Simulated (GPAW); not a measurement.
MoSeS:

```
Mo Se S
1.0
     3.25251    0.00000    0.00000
    -1.62626    2.81676    0.00000
     0.00000    0.00000   13.61727
Mo Se S
2 2 2
Direct
  0.00000 0.00000 0.74085
  0.00000 0.00000 0.25915
  0.33333 0.66667 0.13511
  0.66667 0.33333 0.86489
  0.66667 0.33333 0.62941
  0.33333 0.66667 0.37059
```

The cell comes from a database or a generator and needn't be the stable form of this composition.

Base run:

```yaml
Program: GPAW 26.7.0
Functional: LDA
Potentials_or_basis: the program's PAW data sets (release 1.2.1) made for this functional
Cutoff: 600 eV
Basis: pw
k_mesh: 6 × 6 × 2
Occupations: fermi-dirac, width 0.05 eV
Spin: no spin polarisation
```

Its results: band gap on the k mesh 0.97 eV, indirect (least direct gap 1.52 eV); pressure -5.7 GPa; largest force 0.388 eV/Å.

Q: The run is repeated on the same cell with these changes: functional from LDA to r2SCAN; potentials or basis from the program's PAW data sets (release 1.2.1) made for this functional to GPAW PAW data sets (gpaw-data 1.2.1). What comes out?

A: Band gap on the k mesh 1.09 eV, indirect (least direct gap 1.62 eV); pressure 0.0 GPa; largest force 0.033 eV/Å.

Caveats: the PAW data sets were made with another functional, which shifts forces and pressure a little (some runs).

Not every run made on this cell is shown here.

Wall-clock times with 6 atoms in the input: LDA band structure, 3.9 min; r2SCAN band structure, 7.7 min. They ran on one thread of Arm Neoverse V2. The times give a sense of scale, and aren't a controlled comparison. The hosts were shared, so the times are rough.
